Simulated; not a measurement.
Bicrystals of relaxed bulk W (Im-3m, 16.13 Å³/atom, gap on the mesh 0.00 eV): one grain is mirrored in the boundary plane and shifted (fractions of the plane's cell), where said the two species change places in it, close atoms are joined, tilt boundaries are opened by 0.15 Å, then atoms and the cell's height are relaxed. Energies are the mean of the cell's two boundaries over the bulk on a matched mesh; other shifts may lie lower.

Theory: DFT PBE, scalar-relativistic, plane waves, PAW.

Cutoff 420 eV, Gaussian smearing of 0.10 eV, energies at zero smearing, symmetry of each start kept, no spin polarisation.

| start | atoms | k mesh | boundary energy (mJ/m²) | excess width (Å) | gap on the mesh (eV) |
| --- | --- | --- | --- | --- | --- |
| Σ3 (211), mirror on a plane, shift [0, 0] | 12 | 12×8×3 | 732 | 0.10 | 0 |
| Σ3 (211), mirror between planes, shift [0.5, 0] | 12 | 12×8×3 | 3846 | 0.88 | 0 |

Spin-orbit coupling is left out, which matters for the bands of heavy elements.

Small energy differences in metals hang on the k mesh (about 10 mJ/m² or 1 to 2 meV/atom on the mesh of the relaxation).

Cost: 2 runs of about 50 core-minutes in all, on Arm Neoverse V1 (shared hosts).